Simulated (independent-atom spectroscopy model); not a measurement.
## CaAgAs: ion backscattering

Material: CaAgAs, density 5.785 g/cm³ (from a cell in the Crystallography Open Database). Simulated ion backscattering from a thin film (Rutherford cross sections with L'Ecuyer screening, mean atomic weights, no energy loss or resonances); ideal resolution, and atoms about as light as the ion give no peak.

Conditions: 2 MeV ⁴He ions, scattering angle 120°.

```
energy (keV)  assignment  relative intensity  kinematic factor  cross section (b/sr)
        1481          Ca                18.0            0.7403                 0.909
        1704          As                49.4            0.8518                  2.49
        1789          Ag               100.0            0.8946                  5.04
```

Q: How do the shares of the listed intensity compare with the atomic fractions?

A: Ag: 59.7 % of the intensity, 33.3 % of the atoms; As: 29.5 % of the intensity, 33.3 % of the atoms; Ca: 10.8 % of the intensity, 33.3 % of the atoms. The Rutherford cross section grows roughly as Z².
